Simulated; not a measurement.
# MnIr (R-3m) in the unnamed code: band structure with HSE06

Aim: the band structure of MnIr with HSE06.

Everything below comes from runs of the unnamed code. Logs are shortened: lines on timing, memory, paths and dates and some standing lists are left out, and cuts for length are marked.

## Step 1: The crystal as given

Symmetry: R-3m, No. 166, trigonal system. The conventional cell has a = 2.649 Å, b = 2.649 Å, c = 12.720 Å, α = 90.00°, β = 90.00°, γ = 120.00°. Ir (site symmetry -3m) is surrounded by 6 Mn at 2.61 Å and 6 Ir at 2.65 Å. Mn (site symmetry -3m) is surrounded by 6 Ir at 2.61 Å and 6 Mn at 2.65 Å.

The cell comes from a database or a generator and needn't be the stable form of this composition.

## Step 2: Band structure, HSE06, collinear spin, ferromagnetic start

input reads:

```
crystal:
  lattice:
    - [1.3245967099, 0.764756267, 4.2398614195]
    - [-1.3245967099, 0.764756267, 4.2398614195]
    - [0.0, -1.5295125341, 4.2398614195]
  atoms:
    - { symbol: Ir, position: [0.0, 0.0, 0.0], spin: 0.6 }
    - { symbol: Mn, position: [0.5, 0.5, 0.5], spin: 4.0 }
hamiltonian:
  xc: hse06
  pseudopotentials: { kind: paw }
magnetization:
  spin_polarized: true
kpoints:
  mp_grid: { grid: [6, 6, 6] }
  band_path:
    path:
      - [[0.0, 0.0, 0.0], [0.5, 0.0, 0.0], [0.5, 0.1883562649, -0.1883562649]]
      - [[0.8116437351, 0.5, 0.1883562649], [0.5, 0.5, 0.5], [0.0, 0.0, 0.0], [0.3441781324, 0.0, -0.3441781324]]
      - [[0.6558218676, 0.3441781324, 0.0], [0.5, 0.5, 0.0], [0.6558218676, 0.6558218676, 0.1883562649], [0.5, 0.5, 0.5]]
      - [[0.5, 0.0, 0.0], [0.8116437351, 0.3441781324, 0.3441781324]]
    npoints: 4
scf:
  occupations: { method: fermi_dirac, width: 0.05 }
  n_extra_bands: 6
output:
  forces: true
  stress: true
  eigenvalues: true
  fatbands: false
  write_density: true
  write_potential: true
  elf: true
  volumetric_format: npy
```

Potentials or basis: unnamed-code PAW.

Output:

```text
Warning: the band count 22 (scf.n_extra_bands) hosts the net moment |M| = 4.6000 μB (N_el = 32) but caps the reachable moment at 2·n_bands − N_el = 12.0000 μB, below the 23 bands that the automatic rule leaves for it — a moment growing past the seed, or the majority channel's smearing tail, pins there with fewer empty majority states than that count leaves; raise or omit scf.n_extra_bands unless the cap is intended
Warning: output.stress: scf.convergence.dr2_threshold = 1e-7 eV (the SCF's general default) is looser than the 2e-10 eV advised for a printed stress (1e-10 eV for each atom of the cell: 2). What an SCF threshold leaves in a stress goes as its square root, and in the free energy as the threshold itself, and one threshold admits the most on a small cell: of the crystals measured, under no hybrid functional and no lock of the moments, on runs that ended without the residual-converged pass, on stresses that held no estimate of that error, the worst erred by over 100 MPa in a component at 1e-7 eV an atom and by under 5 at 1e-10. Set scf.convergence.dr2_threshold to 2e-10 eV or tighter. The threshold is an SCF's pass mark: one that does not reach it within its budget of iterations ends unconverged, or closes short of it on a stop that the run arms, and scf.convergence.dr2_threshold's page says what that costs each kind of run
Warning: output.stress: scf.exx.energy_threshold = 1e-6 eV is looser than the 2e-8 eV advised for a stress under a hybrid functional (1e-8 eV for each atom of the cell: 2). Every SCF of the exchange loop can meet its threshold on dr2 while the loop round them stops early: no threshold on dr2 bounds what that leaves in the stress. Set scf.exx.energy_threshold to 2e-8 eV or tighter. The threshold is the loop's pass mark: a loop that does not reach it within its budget of cycles ends unconverged, and scf.exx.energy_threshold's page has the law
basis.fft_grid_basis auto: the FFT boxes are laid along the combinations [[1, -1, 0], [0, 1, 0], [0, -1, 1]] of the cell's own vectors, 2.649, 4.507 and 2.649 Å long. The dense box has 18×32×18 points. Along the cell's own vectors, as sized, it would have 32×32×32, 3.16 times as many. Of the 12 symmetry operations that the crystal satisfies within crystal.symmetry.tolerance (time reversal apart; of a slab, those that keep its plane) the dense box along the cell's own vectors carries 12, and the one as laid loses 8 of those. basis.fft_grid_basis: typed keeps the cell's own vectors: state it where this run's energies or levels are differenced outside the engine with another run's, or held beside a run that keeps those vectors. Those combinations have planes normal to reciprocal vector 3, as the cell's own vectors have. Each planar average written beside output.write_density, output.write_potential has a row for each plane of the box: 18. The volumetric files lie along those combinations, not along the cell's own vectors: a cube or XSF file states them, and fields.json those of NumPy files.
scf.n_extra_bands = 6 over 16 filled bands (N_el = 32.0): the run solves 22 bands
GPUs: using 1 of 1 available (devices: 1).
Engine: dft, x86_64-unknown-linux-gnu
Pseudopotentials: kind: paw
Pseudopotential: Ir, paw, valence charge 17, recommended cutoff 420 eV (normal), Ir.paw
Pseudopotential: Mn, paw, valence charge 15, recommended cutoff 420 eV (normal), Mn.paw
Functional definition: HSE06
  parameter a = 0.25
  parameter omega = 0.11/bohr
  exchange = pbe_x - a*pbe_x_sr(omega) + a*exact_x_sr(omega)
  correlation = pbe_c
device memory: the entry about to start is reckoned to put 0.9 GiB on a device that reports 72.8 GiB free (of which the cap on the GPU budget leaves the run 18.0 GiB)
GPU FFT provider: cuFFT
GPU libraries: cuBLAS 13.8.2, cuFFT 12.4.0, cuSOLVER 12.3.4
Crystal: 2 atoms, lattice volume = 25.770 Å³
Basis set: ecut = 420 eV, 525 PW (Γ), FFT grids on a1−a2, a2, −a2+a3, exchange–correlation on 36×64×36 points (8 copies of the dense FFT grid, shifted against one another)
Bands: 22, of which v1, the nominal top of the filled ones, is band 16 counted from 1 (15 counted from 0)
Symmetry: 12 space group operations
Space group: R-3m (ITA 166), of the structure as read, at distance tolerance 3.0e-5 Å
Magnetic group: BNS 166.97 (UNI 1327), of the structure as read, at distance tolerance 3.0e-5 Å
k-points: 32 of 216
Non-local potential: Ir, projectors of the file, l = 0: 3, l = 1: 2, l = 2: 2, l = 3: 1
Non-local potential: Mn, projectors of the file, l = 0: 3, l = 1: 2, l = 2: 3, l = 3: 1
PAW form: soft (Blöchl's): semilocal exchange-correlation on the pseudo side does not see the compensation charge
PAW frozen core: Ir, regenerated for the run's functional, and the local potential with it (the file was generated under x = pbe(κ = 0.804, μ = 0.2195149727645171), c = pbe(β = 0.06672455060314922))
PAW frozen core: Mn, regenerated for the run's functional, and the local potential with it (the file was generated under x = pbe(κ = 0.804, μ = 0.2195149727645171), c = pbe(β = 0.06672455060314922))
PAW one-centre angular grid: Ir, 590 points (default); XC on 64 Gauss nodes
PAW one-centre angular grid: Mn, 590 points (default); XC on 64 Gauss nodes
Initial density: superposition of atomic densities (chi_scale 0.1, normalization cell)
Starting moments: Σ|m| = 4.6 μB on 2 of 2 sites
Initial wavefunctions: pseudopotential atomic-orbital guess
GPU buffer pool allocated for 10368 grid points (all kernels)
GPU transforms: local potential and band sums: pruned to the plane-wave sphere, on 18×32×18
Functional: x = pbe(κ = 0.804, μ = 0.2195149727645171), c = pbe(β = 0.06672455060314922), warm-up for x = pbe(κ = 0.804, μ = 0.2195149727645171) + 0.25 (exact − pbe) at short range (hse, ω = 0.20786987370883472 Å⁻¹), c = pbe(β = 0.06672455060314922); HSE06 as pw.x's `hse` composes it (authors' and Libxc's form: `xc: wpbeh`)
iter 1 solved again at ethr=1.54e-2 eV; its pass at ethr=1.00e-1 eV (dr2=4.92e0 eV) is discarded
SCF iter   1: F=—  HF=-15833.972902 eV  |F-HF|=—  |Δ(HF+E_count)|=         —  Δρ=9.92e-2 (↑7.62e-2 ↓9.92e-2)  dr2=4.92e0  dr2_m=1.27e0  M=2.961 μB ∫|m|=3.014 μB  β_m=0.30  ethr=1.54e-2  ⟨swp⟩=2.1  Hψ=6772  notcnv=0
[... 315 lines left out ...]
Exchange kernel: α = 0.2500, screened, ω = 0.2079 Å⁻¹, Wigner–Seitz truncation, v(0) = 1035.3496 eV·Å³, q-mesh 6×6×6, nearest image of the exchange supercell L = 15.90 Å, pair-density grid 16×30×16, without the augmentation charges, whose exchange is taken in its separable form by FFT convolution over the k-point mesh (the finest that the files' search goes to), smooth part of the exact exchange by density-matrix convolution in up to 2.10 GiB of GPU memory as planned if the GPU has room (build and FFT work areas not counted)
Frozen-core exchange: fock
SCF iter   1: F=—  HF=-15834.883609 eV  |F-HF|=—  |Δ(HF+E_count)|=         —  Δρ=4.82e-6 (↑4.82e-6 ↓4.04e-6)  dr2=7.49e-9  dr2_m=3.73e-9  M=4.397 μB ∫|m|=4.459 μB  β_m=0.30  ethr=4.63e-9  ⟨swp⟩=3.4  Hψ=3242  notcnv=0
preconditioner: auto → none  [metal: Δε(μ)=0.070 eV  Ē_g=10.941 eV  σ=0.050 eV  W_gap=0.31  n_scr=8 (ndim 8)  ℏωp=29.3 eV  f_vac=0.000  D(μ)=1.06/eV (n_scr^D=2)]
SCF iter   2: F=—  HF=-15834.883609 eV  |F-HF|=—  |Δ(HF+E_count)|=   4.95e-9  Δρ=4.56e-6 (↑4.56e-6 ↓1.46e-6)  dr2=5.22e-9  dr2_m=1.82e-9  M=4.397 μB ∫|m|=4.459 μB  β_m=0.36  ethr=1.61e-11  ⟨swp⟩=3.9  Hψ=3377  notcnv=0
SCF iter   3: F=—  HF=-15834.883609 eV  |F-HF|=—  |Δ(HF+E_count)|=   2.01e-9  Δρ=3.02e-6 (↑1.89e-6 ↓3.02e-6)  dr2=4.77e-9  dr2_m=1.05e-9  M=4.397 μB ∫|m|=4.459 μB  β_m=0.40  ethr=9.85e-12  ⟨swp⟩=3.0  Hψ=2726  notcnv=0  defer=1
SCF iter   4: F=-15834.883609 eV  HF=-15834.883609 eV  |F-HF|=7.64e-11  |Δ(HF+E_count)|=   2.42e-9  Δρ=1.96e-6 (↑1.96e-6 ↓7.07e-7)  dr2=8.11e-10  dr2_m=3.63e-10  M=4.397 μB ∫|m|=4.459 μB  ethr=9.85e-12  ⟨swp⟩=2.8  Hψ=2649  notcnv=0  defer=4
SCF 16 converged in 4 iterations: F = -15834.883609 eV  dr2 = 8.11e-10
  Residual-converged pass: ⟨swp⟩=2.7  Hψ=2642  notcnv=0  max |occ|·‖R‖ = 1.5e-6 eV (tolerance 1.6e-6 eV)  dr2=8.09e-10  dr2_m=3.67e-10  dr2_onsite=1.50e-10  max |Δocc| = 1.6e-12
hybrid outer 15: dexx = +1.136e-8 eV, tail = 7.54e-9 eV, Δε = 2.93e-4 eV (about 1.42e-4 eV left of the loop's levels), ΔF = 1.84e-29 eV/Å (tail 8.91e-30)
at 7 of the mixer's solves, all of them in the SCFs whose states led to this one, it left a direction of its history that read negative out of its fit and stepped the other way along it
device memory: the entry about to start is reckoned to put 0.4 GiB on a device that reports 73.8 GiB free (of which the cap on the GPU budget leaves the run 18.0 GiB)
NSCF: frozen V_eff on 40 k-points, pencils in batches of 32, up to order 100
this state was not tested for a lower state beside it, because the functional holds exact exchange (a hybrid, or Hartree-Fock), whose exchange loop this test does not read (fock_operator); the stability check (scf.self_checks: high) cannot read this state: a pseudopotential is PAW: the check reads norm-conserving sets alone
hybrid SCF converged: 15 outer / 126 inner (+36 warm-up), last move |dexx| = 1.14e-8 eV, tail = 7.54e-9 eV
Magnetization: 4.3968 μB (18.1984 up, 13.8016 down)
Absolute magnetization: 4.4605 μB (∫|ρ↑−ρ↓|, with the PAW one-centre terms)
Spin contamination: 0.1621 ħ² per cell (⟨S²⟩ above its minimum at these occupations)
Per-site moments (μB) at R_I (Å): [(0.3482276764541625, 1.0783159340876358), (3.9218703483921695, 1.0783159340876358)]
Free energy (F): -15834.883609 eV
Frozen-core exchange: fock
Harris-Foulkes:  -15834.883609 eV  (|F-HF|=7.64e-11)
Internal energy: -15834.874719 eV  (E = F + TS)
E sigma→0 (E₀):  -15834.879164 eV
Entropy (-TS):   -0.008889 eV (-4.445 meV/atom)
Fermi energy:    22.683465 eV
--- Per-component energies (eV) ---
  E_band       = -328.745423
  E_kinetic    = 931.843441
  E_local      = -2738.695478  (includes V_loc(G=0)·N_el)
  E_nonlocal   = 324.734617
  E_hartree    = 1111.392885
  E_xc         = -305.534657
  E_vxc        = -354.386358  (∫ρ·V_xc dr)
  E_exx        = -123.783354  (= α·E_x^exact, valence–valence)
  E_paw        = -10484.097793  (= ΣΔE_a)
  E_vpaw       = -467.460579  (= ΣTr[D̂ρ^β])
  E_aug_tail   = 0.000037  (compensation charges beyond the density's cutoff)
  E_ewald      = -4548.337208
  E_core_change = -2.397209  (= ΣΔE_core)
  E_smearing   = -0.008889  (= −TS)
  E_closure    = -0.000001  (closes the sum)
  Σ components = -15834.883609   (vs F -15834.883609, Δ=0.00e0)
--- Forces (eV/Å), atoms counted from 1 ---
  atom   1  Ir     0.00000000     0.00000000     0.00000000
  atom   2  Mn     0.00000000     0.00000000     0.00000000
  max |Σ_I F_I| component: 3.37e-29 eV/Å
--- Stress (GPa, compression-positive) ---
       41.672179       0.000000       0.000000
        0.000000      41.672179       0.000000
       -0.000000       0.000000      24.311210
  P = ⅓ Tr σ = 35.8852 GPa (358.852 kbar)
--- Band table (eV; the first three rows and the last of 64) ---
  k-point 0 ↑: bands = ["-74.0462", "-64.3003", "-31.7310", "-31.5143", "-31.5143", "-29.3919", "-29.3392", "-29.3392", "11.0715", "14.2919", "17.6069", "17.6069", "17.9445", "17.9445", "18.0679", "19.8331", "19.8331", "22.0346", "22.8014", "22.8014", "30.9082", "37.9939"]
  k-point 1 ↑: bands = ["-74.0275", "-64.2883", "-31.7044", "-31.5944", "-31.5337", "-29.5780", "-29.3965", "-29.3811", "12.2797", "15.1295", "16.9971", "17.4511", "18.1422", "18.3875", "18.4158", "19.1286", "19.5188", "20.3855", "22.3522", "26.2817", "31.0542", "38.5926"]
  k-point 2 ↑: bands = ["-73.9895", "-64.2643", "-31.7535", "-31.6513", "-31.5725", "-30.0420", "-29.5104", "-29.3580", "14.3734", "15.7978", "16.4228", "17.0131", "17.9358", "18.1454", "18.7673", "19.2361", "21.0291", "21.2305", "22.8665", "28.7938", "31.9515", "33.8667"]
  k-point 31 ↓: bands = ["-73.7483", "-58.9107", "-29.1593", "-28.8988", "-28.8988", "-25.8827", "-25.6498", "-25.6498", "12.7543", "15.8828", "18.2551", "19.2170", "19.2170", "22.0953", "22.0953", "23.8536", "25.2924", "25.2924", "26.9442", "26.9442", "37.9276", "39.5493"]
```

Run time: 90 s. Hardware: 1 × NVIDIA H100 80GB HBM3 with 2 threads of AMD EPYC 7R13 (Zen 3), shared host; peak memory 2.4 GiB.

What came out:

```yaml
Free_energy: -15834.8836 eV
Pressure: 35.9 GPa
Band_gap_on_the_k_mesh: none (metal or under the smearing width)
Net_moment: 4.40 μB per cell
Absolute_moment: 4.46 μB per cell
Site_moments: Ir +0.35; Mn +3.92 μB
```

Levels at the corners of the path, in eV from the Fermi level:
Spin up:
```tsv
point	band 14	band 15	band 16	band 17	band 18	band 19	band 20	band 21	band 22
Γ	-4.74	-4.62	-2.85	-2.85	-0.65	0.12	0.12	8.22	15.31
L	-4.14	-3.82	-2.60	-2.17	1.84	1.92	4.90	8.38	10.66
B1	-4.33	-3.26	-2.96	-1.90	-0.22	4.91	5.89	8.02	8.74
B	-4.33	-3.26	-2.96	-1.90	-0.22	4.91	5.89	8.02	8.74
Z	-4.73	-4.10	-4.10	-3.35	-3.35	-0.86	-0.86	13.71	16.13
Γ	-4.74	-4.62	-2.85	-2.85	-0.65	0.12	0.12	8.22	15.31
X	-4.29	-3.31	-2.83	-1.96	-0.37	5.08	5.71	8.23	9.70
Q	-4.29	-3.31	-2.83	-1.96	-0.37	5.08	5.71	8.23	9.70
F	-2.65	-1.75	-1.13	-0.35	0.49	1.99	2.03	8.15	11.60
P1	-3.00	-2.66	-1.30	-0.75	1.07	1.85	2.15	7.92	12.47
Z	-4.73	-4.10	-4.10	-3.35	-3.35	-0.86	-0.86	13.71	16.13
L	-4.14	-3.82	-2.60	-2.17	1.84	1.92	4.90	8.38	10.66
P	-3.00	-2.66	-1.30	-0.75	1.07	1.85	2.15	7.92	12.47
```
Spin down:
```
point  band 12  band 13  band 14  band 15  band 16  band 17
    Γ    -3.62    -1.26    -1.26    -0.20     0.98     3.46
    L    -2.48    -1.84    -1.11     1.33     2.72     3.35
   B1    -4.25    -4.00     0.28     2.41     2.89     3.55
    B    -4.25    -4.00     0.28     2.41     2.89     3.55
    Z    -3.47    -3.47    -0.59    -0.59     1.17     2.61
    Γ    -3.62    -1.26    -1.26    -0.20     0.98     3.46
    X    -4.21    -4.13     0.24     2.45     2.98     3.41
    Q    -4.21    -4.13     0.24     2.45     2.98     3.41
    F    -2.48    -0.64     1.06     2.61     2.71     4.33
   P1    -2.31    -0.98     0.28     2.11     2.62     4.53
    Z    -3.47    -3.47    -0.59    -0.59     1.17     2.61
    L    -2.48    -1.84    -1.11     1.33     2.72     3.35
    P    -2.31    -0.98     0.28     2.11     2.62     4.53
```

Caveat: the k mesh is coarse (spacing up to 0.46 Å⁻¹), so the values aren't converged, least of all with exact exchange; the magnetic or orbital state may not be the lowest; the pressure on the cell as given is tens of GPa; spin-orbit coupling is left out, which moves the levels of the heavy elements; the PAW data sets come from PBE, with cores solved anew for the run's functional, which leaves a small shift of forces and pressure; the thresholds are loose for stress.
